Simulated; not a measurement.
A plane-wave DFT run (scalar-relativistic PAW potentials unless the input names others): input and command.

```yaml
crystal:
  lattice:
    - [6.645048517, 0.0, 0.0]
    - [-1.6612621293, 5.0957603402, 0.0]
    - [0.0, 0.0, 26.7345068273]
  atoms:
    - { symbol: P, position: [0.4468098303, 0.7872393211, 0.3179411558] }
    - { symbol: P, position: [0.9468098303, 0.7872393211, 0.3179411558] }
    - { symbol: P, position: [0.1968098303, 0.7872393211, 0.3734579088] }
    - { symbol: P, position: [0.6968098303, 0.7872393211, 0.3734579088] }
    - { symbol: P, position: [0.3031901697, 0.2127606789, 0.395871573] }
    - { symbol: P, position: [0.8031901697, 0.2127606789, 0.395871573] }
    - { symbol: P, position: [0.0531901697, 0.2127606789, 0.451388326] }
    - { symbol: P, position: [0.5531901697, 0.2127606789, 0.451388326] }
    - { symbol: P, position: [0.4443456102, 0.7823132011, 0.4669351504] }
    - { symbol: P, position: [0.9488940862, 0.7832829195, 0.466859099] }
    - { symbol: P, position: [0.1919763472, 0.7637657405, 0.5232569586] }
    - { symbol: P, position: [0.6773355597, 0.7042065822, 0.520376618] }
    - { symbol: P, position: [0.3020474638, 0.2012932643, 0.5387469092] }
    - { symbol: P, position: [0.7685718139, 0.065857898, 0.5655700949] }
    - { symbol: P, position: [0.0940005294, 0.1771039312, 0.6068245463] }
    - { symbol: P, position: [0.4991026422, 0.1764714357, 0.6063362287] }
    - { symbol: O, position: [0.2525876136, 1.0019803696, 0.6328391052] }
basis:
  ecutwfc: 30
kpoints:
  mp_grid: { grid: [5, 6, 1] }
hamiltonian:
  xc: pbe
  dispersion: d3bj
scf:
  occupations: { method: gaussian, width: 0.1 }
  max_iter: 50
output:
  forces: true
  eigenvalues: true
efield:
  axis: 3
  dipole_correction: true
  ramp_width: 0.04
```

```bash
dft run input.yaml --threads 4 --pin off --max-ram 10240MiB --backend cpu --events-out ev --progress --plain --runs-dir out
```

Abridged log:
```
Basis set: ecut = 30 eV, 335 PW (Γ), exchange–correlation on 24×20×96 points (8 copies of the dense FFT grid, shifted against one another)
Bands: 60, of which v1, the nominal top of the filled ones, is band 43 counted from 1 (42 counted from 0)
Symmetry: 1 space group operations
k-points: 16 of 30 (time reversal used)
SCF iter   1: F=—  HF=-12374.012904 eV  |F-HF|=—  |Δ(HF+E_count)|=         —  Δρ=1.30e-1  dr2=2.74e2  ethr=1.77e-3  p=0.108 e·Å  D=2.16e-2 V/Å  ΔV_dip=-0.58 eV  dr2_dipole=1.75e1  V_vac-E_F(+/−)=1.09/1.65 eV  ⟨swp⟩=9.9  Hψ=5383  notcnv=0
efield: sawtooth ramp at fractional position 0.9554 (placed from the atoms, in the widest stretch of the axis that holds none; the zero of the levels goes with the place), width 0.0400; the density the first Hamiltonian is built on has a dipole p = 0.108 e·Å; the dipole correction subtracts the counter field D = 2.16e-2 V/Å, which shifts the + side's vacuum level by -0.58 eV against the − side's; the planar-averaged density in the ramp window peaks in size at 1.7e-3 e/Å³
SCF iter   2: F=—  HF=-12264.445754 eV  |F-HF|=—  |Δ(HF+E_count)|=    1.10e2  Δρ=2.76e-2  dr2=2.36e2  ethr=1.77e-3  p=1.919 e·Å  D=3.84e-1 V/Å  ΔV_dip=-10.26 eV  dr2_dipole=2.99e2  V_vac-E_F(+/−)=-1.72/8.19 eV  ⟨swp⟩=11.4  Hψ=4855  notcnv=0  defer=138
SCF iter   3: F=—  HF=-12253.573511 eV  |F-HF|=—  |Δ(HF+E_count)|=    1.09e1  Δρ=1.31e-2  dr2=1.97e1  ethr=1.77e-3  p=1.511 e·Å  D=3.02e-1 V/Å  ΔV_dip=-8.07 eV  dr2_dipole=1.18e0  V_vac-E_F(+/−)=0.43/7.97 eV  ⟨swp⟩=7.2  Hψ=3016  notcnv=0  defer=155
SCF iter   4: F=—  HF=-12250.903849 eV  |F-HF|=—  |Δ(HF+E_count)|=    2.67e0  Δρ=6.28e-3  dr2=9.31e0  ethr=1.77e-3  p=0.572 e·Å  D=1.14e-1 V/Å  ΔV_dip=-3.06 eV  dr2_dipole=5.28e0  V_vac-E_F(+/−)=4.34/7.36 eV  ⟨swp⟩=7.5  Hψ=3040  notcnv=0  defer=159
SCF iter   5: F=—  HF=-12251.341371 eV  |F-HF|=—  |Δ(HF+E_count)|=   4.38e-1  Δρ=2.45e-3  dr2=1.39e0  ethr=1.77e-3  p=1.435 e·Å  D=2.87e-1 V/Å  ΔV_dip=-7.67 eV  dr2_dipole=1.03e0  V_vac-E_F(+/−)=-0.47/7.01 eV  ⟨swp⟩=6.5  Hψ=2214  notcnv=0  defer=149
SCF iter   6: F=—  HF=-12251.006245 eV  |F-HF|=—  |Δ(HF+E_count)|=   3.35e-1  Δρ=1.63e-3  dr2=7.71e-1  ethr=1.62e-3  p=1.104 e·Å  D=2.21e-1 V/Å  ΔV_dip=-5.90 eV  dr2_dipole=3.40e-1  V_vac-E_F(+/−)=1.00/6.78 eV  ⟨swp⟩=5.7  Hψ=1809  notcnv=0  defer=147
SCF iter   7: F=—  HF=-12250.494280 eV  |F-HF|=—  |Δ(HF+E_count)|=   5.12e-1  Δρ=9.56e-4  dr2=1.55e-1  ethr=8.97e-4  p=0.148 e·Å  D=2.97e-2 V/Å  ΔV_dip=-0.79 eV  dr2_dipole=1.72e-2  V_vac-E_F(+/−)=5.90/6.72 eV  ⟨swp⟩=5.4  Hψ=1926  notcnv=0  defer=161
SCF iter   8: F=—  HF=-12250.487416 eV  |F-HF|=—  |Δ(HF+E_count)|=   6.86e-3  Δρ=3.36e-4  dr2=1.26e-2  ethr=1.80e-4  p=-0.157 e·Å  D=-3.14e-2 V/Å  ΔV_dip=0.84 eV  dr2_dipole=1.43e-2  V_vac-E_F(+/−)=7.58/6.81 eV  ⟨swp⟩=2.2  Hψ=1070  notcnv=0  defer=155
   ...
SCF iter  18: F=—  HF=-12248.620557 eV  |F-HF|=—  |Δ(HF+E_count)|=   2.81e-5  Δρ=3.86e-4  dr2=3.89e-3  ethr=3.08e-8  p=-0.048 e·Å  D=-9.57e-3 V/Å  ΔV_dip=0.26 eV  dr2_dipole=2.92e-4  V_vac-E_F(+/−)=7.04/6.84 eV  ⟨swp⟩=1.0  Hψ=828  notcnv=0  defer=155
SCF iter  19: F=—  HF=-12248.620313 eV  |F-HF|=—  |Δ(HF+E_count)|=   2.44e-4  Δρ=3.28e-4  dr2=2.76e-3  ethr=3.08e-8  p=-0.046 e·Å  D=-9.13e-3 V/Å  ΔV_dip=0.24 eV  dr2_dipole=1.97e-4  V_vac-E_F(+/−)=7.03/6.84 eV  ⟨swp⟩=2.4  Hψ=1619  notcnv=0  defer=155
SCF iter  20: F=—  HF=-12248.620094 eV  |F-HF|=—  |Δ(HF+E_count)|=   2.19e-4  Δρ=2.79e-4  dr2=1.44e-3  ethr=3.08e-8  p=-0.045 e·Å  D=-9.03e-3 V/Å  ΔV_dip=0.24 eV  dr2_dipole=1.77e-5  V_vac-E_F(+/−)=7.03/6.84 eV  ⟨swp⟩=3.3  Hψ=1857  notcnv=0  defer=155
SCF iter  21: F=—  HF=-12248.619755 eV  |F-HF|=—  |Δ(HF+E_count)|=   3.39e-4  Δρ=9.97e-5  dr2=1.56e-4  ethr=3.08e-8  p=-0.043 e·Å  D=-8.66e-3 V/Å  ΔV_dip=0.23 eV  dr2_dipole=2.71e-6  V_vac-E_F(+/−)=7.03/6.85 eV  ⟨swp⟩=3.6  Hψ=2336  notcnv=0  defer=155
SCF iter  22: F=—  HF=-12248.619716 eV  |F-HF|=—  |Δ(HF+E_count)|=   3.93e-5  Δρ=2.42e-5  dr2=1.59e-5  ethr=3.08e-8  p=-0.043 e·Å  D=-8.61e-3 V/Å  ΔV_dip=0.23 eV  dr2_dipole=2.28e-7  V_vac-E_F(+/−)=7.03/6.85 eV  ⟨swp⟩=2.3  Hψ=1695  notcnv=0  defer=155
SCF iter  23: F=—  HF=-12248.619717 eV  |F-HF|=—  |Δ(HF+E_count)|=   1.09e-6  Δρ=7.29e-6  dr2=2.04e-6  ethr=1.85e-8  p=-0.043 e·Å  D=-8.55e-3 V/Å  ΔV_dip=0.23 eV  dr2_dipole=5.02e-8  V_vac-E_F(+/−)=7.03/6.86 eV  ⟨swp⟩=2.0  Hψ=1251  notcnv=0  defer=155
SCF iter  24: F=—  HF=-12248.619717 eV  |F-HF|=—  |Δ(HF+E_count)|=   4.11e-7  Δρ=2.50e-6  dr2=2.19e-7  ethr=2.38e-9  p=-0.043 e·Å  D=-8.52e-3 V/Å  ΔV_dip=0.23 eV  dr2_dipole=3.92e-9  V_vac-E_F(+/−)=7.03/6.86 eV  ⟨swp⟩=2.4  Hψ=1422  notcnv=0  defer=155
SCF iter  25: F=-12248.619717 eV  HF=-12248.619717 eV  |F-HF|=3.11e-9  |Δ(HF+E_count)|=   4.76e-8  Δρ=6.97e-7  dr2=1.78e-8  ethr=1.16e-10  p=-0.043 e·Å  D=-8.52e-3 V/Å  ΔV_dip=0.23 eV  dr2_dipole=1.58e-9  V_vac-E_F(+/−)=7.03/6.86 eV  ⟨swp⟩=26.2  Hψ=7527  notcnv=0
SCF 1 converged in 25 iterations: F = -12248.619717 eV  dr2 = 1.78e-8
SCF converged after 25 iterations
Free energy (F): -12248.619717 eV
Harris-Foulkes:  -12248.619717 eV  (|F-HF|=3.11e-9)
Internal energy: -12248.585400 eV  (E = F + TS)
E sigma→0 (E₀):  -12248.602559 eV
Entropy (-TS):   -0.034317 eV (-2.019 meV/atom)
Fermi energy:    -0.526563 eV
Dipole field:    D = -0.008550 V/Å  (p = -0.042773 e·Å, saw-weighted, corrected)
Work function:   Φ+ = 7.0291 eV (in doubt: plateau slope 9.2e-2 eV/Å)   Φ− = 6.8549 eV (in doubt: plateau slope 4.8e-2 eV/Å)
Levels:          The Fermi level and band energies are counted from a zero that moves with the ramp; work functions are not
Vacuum region:   at the solve's end the planar-averaged density reaches 2.30e-4 e/Å³ inside the ramp window [0.9180, 0.0328] (bound 1e-5 e/Å³)
  E_disp       = -4.749068  (pairwise vdW)
--- Forces (eV/Å), atoms counted from 1 ---
  atom   1  P     -0.05597497     0.42824343    -6.52735557
  atom   2  P      0.07199999     0.44127374    -6.53454955
  atom   3  P     -0.02817602    -4.56511471     8.28227063
  atom   4  P      0.12049062    -4.59112828     8.12349427
  atom   5  P     -0.05615242     4.41172764    -6.34382876
  atom   6  P     -0.00229408     4.33959984    -6.94805756
  atom   7  P      0.54937326     4.65511030     8.27864507
  atom   8  P     -0.64433078     4.46554324     8.54919632
  atom   9  P     -0.23285471    -3.34646783    -7.58302495
  atom  10  P      0.42345157    -3.22199364    -7.97127654
  atom  11  P      0.30558830    -3.97258085     8.06846716
  atom  12  P     -0.69544910    -7.40400770     3.30911439
  atom  13  P      0.19499582     7.02054833   -14.72992379
  atom  14  P      0.06820169     3.51031790    -0.99725147
  atom  15  P    -42.60961183    25.01727990   -14.42389535
  atom  16  P     41.87580736    25.08421288   -14.29370691
  atom  17  O      0.73492880   -52.32355936    41.80194682
```

What should be changed?

The fault is a cutoff far too low (basis.ecutwfc: 420 → 30, the first being the value of the sound run). Setting it back cures it. The log, from which this was withheld above, says: «Warning: basis.ecutwfc = 30 eV is below the records' recommended 420 eV, and the density's cutoff is lower with it unless basis.ecutrho_ratio is high enough to keep the records' density cutoff: compare with a run at a higher cutoff» «WARN: efield: at this solve's end the planar-averaged density reaches 2.30e-4 e/Å³ inside the ramp window [0.9180, 0.0328] (bound 1e-5 e/Å³); the window's nearer edge stands 7.62 Å from this solve's nearest atom along the axis. Its work functions, free energy, forces, stress, dipole, levels and responses can be off …» The run converged all the same, with an energy at zero smearing 24.1 eV/atom above the reference's, largest force 66.975 eV/Å, no gap on the mesh, so convergence alone doesn't show that an input is right. A reference run on usual settings, whose relaxation ended at this geometry, converged, and the end of its own relaxation has largest force 1.266 eV/Å (on an atom or along a direction that it held fixed), no gap on the mesh.

The run took 1.4 s on 4 threads of Intel(R) Xeon(R) 6975P-C (Granite Rapids), on a shared host, peak memory 0.35 GiB.